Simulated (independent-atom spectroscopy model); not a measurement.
**X-ray fluorescence of Y₂Pd₂Pb**

Material: Y₂Pd₂Pb, density 9.043 g/cm³ (from a cell in the Crystallography Open Database). Simulated primary fluorescence of a thick homogeneous sample (Sherman equation, xraylib cascade cross sections); no secondary enhancement or detector response. Only a fixed set of main lines is modelled (Kα, Kβ; from Sc Lℓ, Lη, Lα, Lβ1-4,6,15, Lγ1-3; from Gd Mα and Mβ, which are rough), and Siegbahn partners within 80 eV are merged at their weighted mean. Lines under 1 keV or 0.3 % are left out.

Conditions: 15 keV photons, incidence 90°, take-off 30° from the surface.

```
energy (keV)  assignment  relative intensity  depth (μm)
       2.347    Pb Mα1,2                 1.2        0.38
       2.444       Pb Mβ                0.45        0.39
       2.838    Pd Lα1,2                0.41        0.36
       9.184       Pb Lℓ                 4.4         3.4
      10.450      Pb Lα2                11.1         4.5
      10.551      Pb Lα1               100.0         4.6
      12.142      Pb Lβ6                 1.9         6.0
      12.620   Pb Lβ2,15                29.9         6.4
```

The depth is the 1/e sampling depth of each line in this geometry.

No peak is listed for Y: its lines are not excited, lie outside the range or fall under the cut.
